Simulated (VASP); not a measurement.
# AlN: X-ray absorption at a core edge

AlN, P6_3mc (no. 186), 72 atoms in the cell. PBE, X-ray absorption, supercell core hole; PAW potentials N_GW, Al_GW (PBE set).

Element with the hole: N; Shell: 1s; Electrons taken from the shell: 1; Excited electron: added to the valence; Approximation: final; Cell repeated: 3 × 3 × 2; k-point spacing (1/Å): 0.2.

## Input

INCAR:
```
SYSTEM = AlN
ALGO = Normal
CH_AMPLIFICATION = 720.0
CH_LSPEC = .TRUE.
CH_NEDOS = 2000
CH_SIGMA = 0.3
CLL = 0
CLN = 1
CLNT = 1
CLZ = 1
EDIFF = 1E-5
ENCUT = 500
GGA = PE
ICORELEVEL = 2
ISMEAR = 0
LASPH = .TRUE.
LCHARG = .FALSE.
LREAL = Auto
LWAVE = .FALSE.
NBANDS = 584
NELM = 120
PREC = Normal
SIGMA = 0.1
```

KPOINTS:
```
Automatic mesh
0
Gamma
  4 4 4
  0 0 0
```

POSCAR:
```
AlN
1.0
    9.3390000000      0.0000000000      0.0000000000
   -4.6695000000      8.0878112460      0.0000000000
    0.0000000000      0.0000000000      9.9620000000
N N Al
1 35 36
Direct
    0.2222222222      0.1111111111      0.4400000000
    0.2222222222      0.1111111111      0.9400000000
    0.2222222222      0.4444444444      0.4400000000
    0.2222222222      0.4444444444      0.9400000000
    0.2222222222      0.7777777778      0.4400000000
    0.2222222222      0.7777777778      0.9400000000
    0.5555555556      0.1111111111      0.4400000000
    0.5555555556      0.1111111111      0.9400000000
    0.5555555556      0.4444444444      0.4400000000
    0.5555555556      0.4444444444      0.9400000000
    0.5555555556      0.7777777778      0.4400000000
    0.5555555556      0.7777777778      0.9400000000
    0.8888888889      0.1111111111      0.4400000000
    0.8888888889      0.1111111111      0.9400000000
    0.8888888889      0.4444444444      0.4400000000
    0.8888888889      0.4444444444      0.9400000000
    0.8888888889      0.7777777778      0.4400000000
    0.8888888889      0.7777777778      0.9400000000
    0.1111111111      0.2222222222      0.1900000000
    0.1111111111      0.2222222222      0.6900000000
    0.1111111111      0.5555555556      0.1900000000
    0.1111111111      0.5555555556      0.6900000000
    0.1111111111      0.8888888889      0.1900000000
    0.1111111111      0.8888888889      0.6900000000
    0.4444444444      0.2222222222      0.1900000000
    0.4444444444      0.2222222222      0.6900000000
    0.4444444444      0.5555555556      0.1900000000
    0.4444444444      0.5555555556      0.6900000000
    0.4444444444      0.8888888889      0.1900000000
    0.4444444444      0.8888888889      0.6900000000
    0.7777777778      0.2222222222      0.1900000000
    0.7777777778      0.2222222222      0.6900000000
    0.7777777778      0.5555555556      0.1900000000
    0.7777777778      0.5555555556      0.6900000000
    0.7777777778      0.8888888889      0.1900000000
    0.7777777778      0.8888888889      0.6900000000
    0.2222222222      0.1111111111      0.2500000000
    0.2222222222      0.1111111111      0.7500000000
    0.2222222222      0.4444444444      0.2500000000
    0.2222222222      0.4444444444      0.7500000000
    0.2222222222      0.7777777778      0.2500000000
    0.2222222222      0.7777777778      0.7500000000
    0.5555555556      0.1111111111      0.2500000000
    0.5555555556      0.1111111111      0.7500000000
    0.5555555556      0.4444444444      0.2500000000
    0.5555555556      0.4444444444      0.7500000000
    0.5555555556      0.7777777778      0.2500000000
    0.5555555556      0.7777777778      0.7500000000
    0.8888888889      0.1111111111      0.2500000000
    0.8888888889      0.1111111111      0.7500000000
    0.8888888889      0.4444444444      0.2500000000
    0.8888888889      0.4444444444      0.7500000000
    0.8888888889      0.7777777778      0.2500000000
    0.8888888889      0.7777777778      0.7500000000
    0.1111111111      0.2222222222      0.0000000000
    0.1111111111      0.2222222222      0.5000000000
    0.1111111111      0.5555555556      0.0000000000
    0.1111111111      0.5555555556      0.5000000000
    0.1111111111      0.8888888889      0.0000000000
    0.1111111111      0.8888888889      0.5000000000
    0.4444444444      0.2222222222      0.0000000000
    0.4444444444      0.2222222222      0.5000000000
    0.4444444444      0.5555555556      0.0000000000
    0.4444444444      0.5555555556      0.5000000000
    0.4444444444      0.8888888889      0.0000000000
    0.4444444444      0.8888888889      0.5000000000
    0.7777777778      0.2222222222      0.0000000000
    0.7777777778      0.2222222222      0.5000000000
    0.7777777778      0.5555555556      0.0000000000
    0.7777777778      0.5555555556      0.5000000000
    0.7777777778      0.8888888889      0.0000000000
    0.7777777778      0.8888888889      0.5000000000
```

Commands:
```
cat potpaw_PBE.64/N_GW/POTCAR potpaw_PBE.64/N_GW/POTCAR potpaw_PBE.64/Al_GW/POTCAR > POTCAR
mpirun -np 4 vasp_std > vasp.out
```

## Result

- Onset on the program's own scale (eV): 394.9
- Main peak above the onset (eV): 3.5

Peaks of the broadened spectrum:

| Above the onset (eV) | Height relative to the largest peak |
|---|---|
| 1.0 | 0.90 |
| 3.5 | 1.00 |
| 5.8 | 0.87 |
| 10.1 | 0.32 |
| 13.6 | 0.27 |
| 17.4 | 0.59 |

Spectrum, largest value 1:

| Energy from the onset (eV) | Intensity |
|---|---|
| -3 | 0.00 |
| -2 | 0.00 |
| -1 | 0.04 |
| 0 | 0.45 |
| 1 | 0.90 |
| 2 | 0.71 |
| 3 | 0.92 |
| 4 | 0.95 |
| 5 | 0.81 |
| 6 | 0.86 |
| 7 | 0.53 |
| 8 | 0.26 |
| 9 | 0.26 |
| 10 | 0.32 |
| 11 | 0.27 |
| 12 | 0.17 |
| 13 | 0.23 |
| 14 | 0.26 |
| 15 | 0.22 |
| 16 | 0.34 |
| 17 | 0.56 |
| 18 | 0.55 |
| 19 | 0.54 |
| 20 | 0.59 |

The onset is where the spectrum, broadened by 0.6 eV, first reaches half the height of its first peak; its absolute energy rests on the level of a frozen core, so only differences between like runs count.

VASP 6.6.1 took 1732 s on 4 cores (Intel Xeon Platinum 8259CL @ 2.50GHz (Skylake/Cascade Lake)), a shared host.
